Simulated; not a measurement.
**Structures of Cd2TeSe: which is lowest?**

Plane-wave DFT with scalar-relativistic PAW potentials, cutoff 500 eV, Γ-centred meshes chosen by cell and gap, Gaussian smearing with energies taken to zero width. Every cell was relaxed (cell and atoms) in a run of its own, within the symmetry of its start. Functional: r2SCAN.

Relaxed structures (starts from databases or built by putting these elements on another compound's sites):
A. P-4m2, 4 atoms in the computed cell, a = 4.496 Å, c = 6.322 Å; sites (symmetry × multiplicity) Cd 2mm. × 2, Te -4m2 × 1, Se -4m2 × 1; start: database
B. R3m, 4 atoms in the computed cell, a = 4.488 Å, c = 21.989 Å; sites (symmetry × multiplicity) Cd 3m × 3 + 3m × 3, Te 3m × 3, Se 3m × 3; start: database

Problem. Rank them by energy. Could pressure change the order?

Solution.
| structure | group | E − E(lowest) (meV/atom) | V (Å³/atom) | gap on mesh (eV) |
| --- | --- | --- | --- | --- |
| A | P-4m2 | 0.0 | 31.95 | 0.92 |
| B | R3m | 4.0 | 31.96 | 0.65 |

A is lowest, 4 meV/atom under B. The two lowest differ in volume by under 3 %, too little for a first-order estimate of what pressure does to that pair (other pairs aren't weighed here); with rigid cells even 3 % in favour of the higher one would need about 1 GPa. Other structures may lie lower than all of these, and vibrations aren't counted.

Spin-orbit coupling is left out, which matters for the bands of heavy elements. An odd mesh misses points on the zone edge, so a gap read on it can be too wide.

Run times: of two timed runs behind this (r2SCAN cell relaxation; inputs of 4 atoms), the shorter needed 60 s of wall time and the longer 6.2 min, on 1 to 2 threads of Arm Neoverse V2 (where recorded). Launch command of the longer: `dft run input.yaml --threads 1 --pin off --max-ram 2560MiB --backend cpu --events-out ev --progress --plain --runs-dir out`. Some hosts were shared, so the times are rough. The program was a development build.
